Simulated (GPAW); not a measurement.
# NbRu (P4/mmm) in GPAW: tuning density mixer

Aim: find the choice of density mixer that runs NbRu fastest, at PBE. This setting moves, with any that are tied to it; all else stays.

Everything below comes from runs of GPAW 26.7.0. Logs are shortened: lines on timing, memory, paths and dates and some standing lists are left out, and cuts for length are marked. The log counts tension as positive stress, the text compression.

### 1 Starting point

The structure is tetragonal, space group P4/mmm (No. 123). The conventional cell has a = 3.000 Å, b = 3.000 Å, c = 3.380 Å, α = 90.00°, β = 90.00°, γ = 90.00°. Around Ru (site symmetry 4/mmm) lie 8 Nb at 2.71 Å and 4 Ru at 3.00 Å. Nb (site symmetry 4/mmm) has 8 Ru at 2.71 Å and 4 Nb at 3.00 Å as nearest neighbours.

### 2 With density mixer default

Contents of run.py:

```python
from ase import Atoms
from ase.dft.bandgap import bandgap
from ase.io import write
from ase.units import GPa
from gpaw import GPAW, PW

atoms = Atoms(['Ru', 'Nb'],
              cell=[[3.0, 0.0, 0.0],
                    [0.0, 3.0, 0.0],
                    [0.0, 0.0, 3.38]],
              scaled_positions=[[0.5, 0.5, 0.5],
                                [0.0, 0.0, 0.0]],
              pbc=True)

calc = GPAW(mode=PW(600),
            xc='PBE',
            kpts={'size': (7, 7, 6), 'gamma': True},
            occupations={'name': 'fermi-dirac', 'width': 0.05},
            nbands=28,
            convergence={'density': 1e-05, 'energy': 1e-05},
            maxiter=100,
            txt='gpaw.txt')
atoms.calc = calc
energy = atoms.get_potential_energy()
forces = atoms.get_forces()
stress = atoms.get_stress()
calc.write('gs.gpw')
write('result.traj', atoms)
print(f'Energy: {energy:.6f} eV')
print('Forces (eV/A):')
print(forces.round(4))
print('Stress (GPa):', (stress / GPa).round(3))
print('Fermi level:', round(calc.get_fermi_level(), 4), 'eV')
print(f'Gap: {bandgap(calc)[0]:.4f} eV, direct: {bandgap(calc, direct=True)[0]:.4f} eV')
```

Potentials or basis: GPAW PAW data sets (gpaw-data 1.2.1), pw.

Launch:

```bash
OMP_NUM_THREADS=1 python run.py
```

Wall time 35 s (1 thread of Arm Neoverse N1, host not shared); peak memory 0.16 GiB.

The run converged. Its results:

| Property | Result |
| --- | --- |
| Free energy | -20.1743 eV |
| Pressure | 11.9 GPa |
| Band gap on the k mesh | none (metal or under the smearing width) |

### 3 With density mixer pulay

run.py, as its differences from that of step 2:

```diff
@@ -20,2 +20,3 @@
             convergence={'density': 1e-05, 'energy': 1e-05},
+            mixer={'backend': 'pulay'},
             maxiter=100,
```

Potentials or basis: GPAW PAW data sets (gpaw-data 1.2.1), pw.

Launch:

```bash
OMP_NUM_THREADS=1 python run.py
```

It took 41 s on 1 thread of Arm Neoverse N1, host not shared; peak memory 0.16 GiB.

It converged, with:

```yaml
Free_energy: -20.1743 eV
Pressure: 11.9 GPa
Band_gap_on_the_k_mesh: none (metal or under the smearing width)
```

### 4 With density mixer pulay beta=0.02 nmaxold=8 weight=100.0

run.py, as its differences from that of step 3:

```diff
@@ -20,3 +20,3 @@
             convergence={'density': 1e-05, 'energy': 1e-05},
-            mixer={'backend': 'pulay'},
+            mixer={'backend': 'pulay', 'beta': 0.02, 'nmaxold': 8, 'weight': 100.0},
             maxiter=100,
```

Launch:

```bash
OMP_NUM_THREADS=1 python run.py
```

Run time: 50 s. Hardware: 1 thread of Arm Neoverse N1, host not shared; peak memory 0.16 GiB.

It converged, with:

- Free energy: -20.1743 eV
- Pressure: 11.9 GPa
- Band gap on the k mesh: none (metal or under the smearing width)

### 5 With density mixer pulay beta=0.25 nmaxold=5 weight=1.0

run.py, as its differences from that of step 4:

```diff
@@ -20,3 +20,3 @@
             convergence={'density': 1e-05, 'energy': 1e-05},
-            mixer={'backend': 'pulay', 'beta': 0.02, 'nmaxold': 8, 'weight': 100.0},
+            mixer={'backend': 'pulay', 'beta': 0.25, 'nmaxold': 5, 'weight': 1.0},
             maxiter=100,
```

Launch:

```bash
OMP_NUM_THREADS=1 python run.py
```

It took 36 s on 1 thread of Arm Neoverse N1, host not shared; peak memory 0.16 GiB.

The run converged. Its results:

```yaml
Free_energy: -20.1743 eV
Pressure: 11.9 GPa
Band_gap_on_the_k_mesh: none (metal or under the smearing width)
```

### 6 With density mixer msr1 nmaxold=20

run.py, as its differences from that of step 5:

```diff
@@ -20,3 +20,3 @@
             convergence={'density': 1e-05, 'energy': 1e-05},
-            mixer={'backend': 'pulay', 'beta': 0.25, 'nmaxold': 5, 'weight': 1.0},
+            mixer={'backend': 'msr1', 'nmaxold': 20},
             maxiter=100,
```

Potentials or basis: GPAW PAW data sets (gpaw-data 1.2.1), pw.

Launch:

```bash
OMP_NUM_THREADS=1 python run.py
```

It took 34 s on 1 thread of Arm Neoverse N1, host not shared; peak memory 0.16 GiB.

It converged, with:

| Item | Value |
| --- | --- |
| Free energy | -20.1743 eV |
| Pressure | 11.9 GPa |
| Band gap on the k mesh | none (metal or under the smearing width) |

### 7 With density mixer msr1 beta=0.15

run.py, as its differences from that of step 6:

```diff
@@ -20,3 +20,3 @@
             convergence={'density': 1e-05, 'energy': 1e-05},
-            mixer={'backend': 'msr1', 'nmaxold': 20},
+            mixer={'backend': 'msr1', 'beta': 0.15},
             maxiter=100,
```

Launch:

```bash
OMP_NUM_THREADS=1 python run.py
```

It took 35 s on 1 thread of Arm Neoverse N1, host not shared; peak memory 0.16 GiB.

The run converged. Its results:

```
Free energy            : -20.1743 eV
Pressure               : 11.9 GPa
Band gap on the k mesh : none (metal or under the smearing width)
```

### 8 With density mixer pulay beta=0.15 nmaxold=20 weight=50.0

run.py, as its differences from that of step 7:

```diff
@@ -20,3 +20,3 @@
             convergence={'density': 1e-05, 'energy': 1e-05},
-            mixer={'backend': 'msr1', 'beta': 0.15},
+            mixer={'backend': 'pulay', 'beta': 0.15, 'nmaxold': 20, 'weight': 50.0},
             maxiter=100,
```

Launch:

```bash
OMP_NUM_THREADS=1 python run.py
```

It took 39 s on 1 thread of Arm Neoverse N1, host not shared; peak memory 0.16 GiB.

Results (log left out):

- Free energy: -20.1743 eV
- Pressure: 11.9 GPa
- Band gap on the k mesh: none (metal or under the smearing width)

### 9 With density mixer msr1 weight=1.0

run.py, as its differences from that of step 8:

```diff
@@ -20,3 +20,3 @@
             convergence={'density': 1e-05, 'energy': 1e-05},
-            mixer={'backend': 'pulay', 'beta': 0.15, 'nmaxold': 20, 'weight': 50.0},
+            mixer={'backend': 'msr1', 'weight': 1.0},
             maxiter=100,
```

Potentials or basis: GPAW PAW data sets (gpaw-data 1.2.1), pw.

Launch:

```bash
OMP_NUM_THREADS=1 python run.py
```

It took 35 s on 1 thread of Arm Neoverse N1, host not shared; peak memory 0.16 GiB.

Results (log left out):

| Property | Result |
| --- | --- |
| Free energy | -20.1743 eV |
| Pressure | 11.9 GPa |
| Band gap on the k mesh | none (metal or under the smearing width) |

### 10 With density mixer msr1 weight=100.0 beta=0.02

run.py, as its differences from that of step 9:

```diff
@@ -20,3 +20,3 @@
             convergence={'density': 1e-05, 'energy': 1e-05},
-            mixer={'backend': 'msr1', 'weight': 1.0},
+            mixer={'backend': 'msr1', 'weight': 100.0, 'beta': 0.02},
             maxiter=100,
```

Potentials or basis: GPAW PAW data sets (gpaw-data 1.2.1), pw.

Launch:

```bash
OMP_NUM_THREADS=1 python run.py
```

gpaw.txt:

```text
__  _  _
 | _ |_)|_||  |
 |__||  | ||/\| - 26.7.0

Input parameters:
  mode=PW(ecut=600.0),
  convergence={'density': 1e-05, 'energy': 1e-05},
  kpts=MonkhorstPack(size=(7, 7, 6), gamma=True),
  maxiter=100,
  mixer=MSR1(name='msr1', nmaxold=10, beta=0.02, reg=0.005, gb_scale=1.0, max_A=0.75, trust_scale=1.0, soft_lim=4.0, hard_lim=6.0, weight=100.0, sigma=0.015, g_ss=None),
  nbands=28,
  occupations=Occupations(name='fermi-dirac', width=0.05),
  xc=XC(name='PBE')

Diagonalizing LCAO Hamiltonian
Converting LCAO to pw mode
   .------.
  /|      |
 * |      |
 | | Ru   |
 | .------.
 |/      /
 Nb-----*

Atoms  # Å, Bohr magnetons
|   | symbol |        x |        y |        z |    initial magnetic moments |
|---|--------|----------|----------|----------|-----------------------------|
| 0 |     Ru | 1.500000 | 1.500000 | 1.690000 | ( 0.0000,  0.0000,  0.0000) |
| 1 |     Nb | 0.000000 | 0.000000 | 0.000000 | ( 0.0000,  0.0000,  0.0000) |

Unit cell  # Å
| periodic |        x |        y |        z |  lengths |    angles |
|----------|----------|----------|----------|----------|-----------|
|      yes | 3.000000 | 0.000000 | 0.000000 | 3.000000 | 90.000000 |
|      yes | 0.000000 | 3.000000 | 0.000000 | 3.000000 | 90.000000 |
|      yes | 0.000000 | 0.000000 | 3.380000 | 3.380000 | 90.000000 |

Number of symmetries: 16
Symmetry operations  # r_c * U_cc + t_c -> r_c
|    | kind |            matrix            |
|----|------|------------------------------|
|  0 |  E   |  1, 0, 0,  0, 1, 0,  0, 0, 1 |
|  1 |  σ   |  1, 0, 0,  0, 1, 0,  0, 0,-1 |
|  2 |  σ   |  1, 0, 0,  0,-1, 0,  0, 0, 1 |
|  3 |  C2  |  1, 0, 0,  0,-1, 0,  0, 0,-1 |
|  4 |  σ   |  0, 1, 0,  1, 0, 0,  0, 0, 1 |
|  5 |  C2  |  0, 1, 0,  1, 0, 0,  0, 0,-1 |
|  6 |  C4  |  0, 1, 0, -1, 0, 0,  0, 0, 1 |
|  7 |  S4  |  0, 1, 0, -1, 0, 0,  0, 0,-1 |
|  8 |  C4  |  0,-1, 0,  1, 0, 0,  0, 0, 1 |
|  9 |  S4  |  0,-1, 0,  1, 0, 0,  0, 0,-1 |
| 10 |  σ   |  0,-1, 0, -1, 0, 0,  0, 0, 1 |
| 11 |  C2  |  0,-1, 0, -1, 0, 0,  0, 0,-1 |
| 12 |  σ   | -1, 0, 0,  0, 1, 0,  0, 0, 1 |
| 13 |  C2  | -1, 0, 0,  0, 1, 0,  0, 0,-1 |
| 14 |  C2  | -1, 0, 0,  0,-1, 0,  0, 0, 1 |
| 15 |  i   | -1, 0, 0,  0,-1, 0,  0, 0,-1 |

BZ-sampling:
  Number of BZ points: 294
  Number of IBZ points: 40

  Monkhorst-Pack size: [7, 7, 6]
  Monkhorst-Pack shift: [0.0, 0.0, 0.08333333333333333]

K-points  # in reciprocal-cell coordinates
|     |                                coordinates |     weight |
|-----|--------------------------------------------|------------|
|   0 | (  0.00000000,   0.00000000,   0.00000000) | 0.00340136 |
|   1 | (  0.00000000,   0.00000000,   0.16666667) | 0.00680272 |
|   2 | (  0.00000000,   0.00000000,   0.33333333) | 0.00680272 |
|   3 | (  0.00000000,   0.00000000,   0.50000000) | 0.00340136 |
|   4 | (  0.14285714,   0.00000000,   0.00000000) | 0.01360544 |
|   5 | (  0.14285714,   0.00000000,   0.16666667) | 0.02721088 |
|   6 | (  0.14285714,   0.00000000,   0.33333333) | 0.02721088 |
|   7 | (  0.14285714,   0.00000000,   0.50000000) | 0.01360544 |
|   8 | (  0.14285714,   0.14285714,   0.00000000) | 0.01360544 |
|   9 | (  0.14285714,   0.14285714,   0.16666667) | 0.02721088 |
| ... |                                            |            |
|  39 | (  0.42857143,   0.42857143,   0.50000000) | 0.01360544 |

Plane wave coefficients: 1026
Cutoff: 600.0 eV

Spin-components: 1 (collinear spins)
Bands:           28
Projectors:      12
Spin-degeneracy: 2
Datatype:        complex128

Parallelization:
  kpt:    1
  domain: 1
  band:   1

Density:
  Valence electrons: 29.0
  Components: 1
  Grid points: [18 18 20]
  Charge: 0.0  # |e|

Potential:
  Grid points: [18 18 20]

species:
  Ru:
    name:    Ruthenium
    Z:       44.0
    valence: 16
    core:    28
    charge:  0.0  # [|e|]
    compensation charges:
      type: gauss
      rc: 0.39  # [Å]
      lmax: 2
    cutoffs:
      filter: 2.16  # [Å]
      core: 1.30  # [Å]
    projectors
    | kind |    occ | energy [eV] | rcut [Å] |
    |------|--------|-------------|----------|
    |   4s |  2.000 |     -76.316 |    1.281 |
    |   5s |  1.000 |      -4.236 |    1.281 |
    |   4p |  6.000 |     -46.423 |    1.286 |
    |   5p |  0.000 |      -0.913 |    1.286 |
    |   4d |  7.000 |      -5.203 |    1.254 |
    |    d |        |      22.008 |    1.254 |

    Using partial waves for Ru as LCAO basis

  Nb:
    name:    Niobium
    Z:       41.0
    valence: 13
    core:    28
    charge:  0.0  # [|e|]
    compensation charges:
      type: gauss
      rc: 0.40  # [Å]
      lmax: 2
    cutoffs:
      filter: 2.35  # [Å]
      core: 1.51  # [Å]
    projectors
    | kind |    occ | energy [eV] | rcut [Å] |
    |------|--------|-------------|----------|
    |   4s |  2.000 |     -58.361 |    1.323 |
    |   5s |  1.000 |      -3.980 |    1.323 |
    |   4p |  6.000 |     -34.526 |    1.323 |
    |   5p |  0.000 |      -1.111 |    1.323 |
    |   4d |  4.000 |      -3.041 |    1.244 |
    |    d |        |      24.171 |    1.244 |

    Using partial waves for Nb as LCAO basis

Reference energy: -227151.272772  # eV

eigensolver:
  PPCG
  Converge bands: occupied
  niter=2

density mixing:
  MSR1-Mixer
  Pratt-step length: 0.02
  Maximum mixing coefficient: 0.75
  Old densities: 10
  SVD Regularization: 0.005
  Good broyden scale: 1.0
  Trust region scale: 1.0
  Backstep threshold: 4.0
  History deletion threshold: 6.0
  Fourier metric: weight=100.0, sigma=0.015

occupation numbers:
  Fermi-Dirac:
    width: 0.0500  # eV

poisson solver:
  ecut: 4800.0  # eV

xc functional:
  name: PBE with 2 nearest neighbor stencil

convergence criteria:
- Maximum integral of absolute [dens]ity change: 1e-05 electrons / valence electron
- Maximum [total energy] change in last 3 cyles: 1e-05 eV / valence electron
- Maximum integral of absolute [eigenst]ate change: 4e-08 eV^2 / valence electron
maximum number of iterations: 100

SCF iterations
|iter     | |      energy | eigst |  dens |
|---------|-|-------------|-------|-------|
|iter:   1| |  -21.584321 | +0.16 |       |
|iter:   2| |  -21.483160 | -2.85 | -1.05 |
|iter:   3| |  -20.181195 | -1.53 | -1.07 |
|iter:   4| |  -20.190225 | -2.91 | -1.76 |
|iter:   5| |  -20.167243 | -3.63 | -1.91 |
|iter:   6| |  -20.166945 | -3.90 | -2.17 |
|iter:   7| |  -20.166864 | -5.56 | -3.22 |
|iter:   8| |  -20.166872c| -6.98 | -3.80 |
|iter:   9| |  -20.166872c| -7.49c| -4.17 |
|iter:  10| |  -20.166872c| -8.81c| -5.22c|

Converged in 10 steps
Energy contributions relative to reference atoms: (reference = -227151.272772)

Energy contributions:
  Kinetic:           4.092038
  Coulomb:         -11.345892
  Zero:             -0.260961
  External:          0.000000
  Xc:              -12.644602
  Entropy:          -0.014911
  Spinorbit:         0.000000
  ----------------------------
  Free energy:     -20.174327
  Extrapolated:    -20.166872

dipole moment: (-10.987307, -10.987307, -12.379033)  # |e|*Ang

Fermi level: 13.391
Eigenvalues  # (at kpt = [0.000, 0.000, 0.000])
| band index |      eig [eV] | occ [0-2] |
|------------|---------------|-----------|
|          0 |       -59.449 |     2.000 |
|        ... |               |           |
|          6 |       -17.760 |     2.000 |
|          7 |       -17.760 |     2.000 |
|          8 |         5.941 |     2.000 |
|          9 |         7.487 |     2.000 |
|         10 |         7.765 |     2.000 |
|         11 |        11.031 |     2.000 |
[... 8 lines left out ...]
|         20 |        23.566 |     0.000 |
|         21 |        23.566 |     0.000 |
|        ... |               |           |
|         27 |        34.756 |     0.000 |

No gap
No difference between direct/indirect transitions

Forces  # eV/Ang
|       x |       y |       z |
|---------|---------|---------|
| 0.00000 | 0.00000 | 0.00000 |  # Ru   0
| 0.00000 | 0.00000 | 0.00000 |  # Nb   1

Stress tensor  # eV/Ang^3
|         x |         y |         z |
|-----------|-----------|-----------|
| -0.086367 |  0.000000 |  0.000000 |
|  0.000000 | -0.086367 |  0.000000 |
|  0.000000 |  0.000000 | -0.050531 |

# Writing to gs.gpw (mode='')
```

Wall time 35 s (1 thread of Arm Neoverse N1, host not shared); peak memory 0.16 GiB.

What came out:

```yaml
Free_energy: -20.1743 eV
Pressure: 11.9 GPa
Band_gap_on_the_k_mesh: none (metal or under the smearing width)
```

### 11 Result

```csv
density mixer,energy less the last converged row (meV/atom),SCF cycles,wall time (s),peak memory (GiB)
default,0.00,10,35,0.16
pulay,0.00,12,41,0.16
pulay beta=0.02 nmaxold=8 weight=100.0,0.00,15,50,0.16
pulay beta=0.25 nmaxold=5 weight=1.0,0.00,11,36,0.16
msr1 nmaxold=20,0.00,10,34,0.16
msr1 beta=0.15,0.00,10,35,0.16
pulay beta=0.15 nmaxold=20 weight=50.0,0.00,12,39,0.16
msr1 weight=1.0,0.00,10,35,0.16
msr1 weight=100.0 beta=0.02,0.00,10,35,0.16
```

Fastest here: msr1 nmaxold=20 (34 s), level within noise with default, pulay, pulay beta=0.25 nmaxold=5 weight=1.0, msr1 beta=0.15, pulay beta=0.15 nmaxold=20 weight=50.0, msr1 weight=1.0, msr1 weight=100.0 beta=0.02; slowest of those that converged: pulay beta=0.02 nmaxold=8 weight=100.0 (50 s). These are single runs, one after another on one machine, so differences under about a fifth mean little.
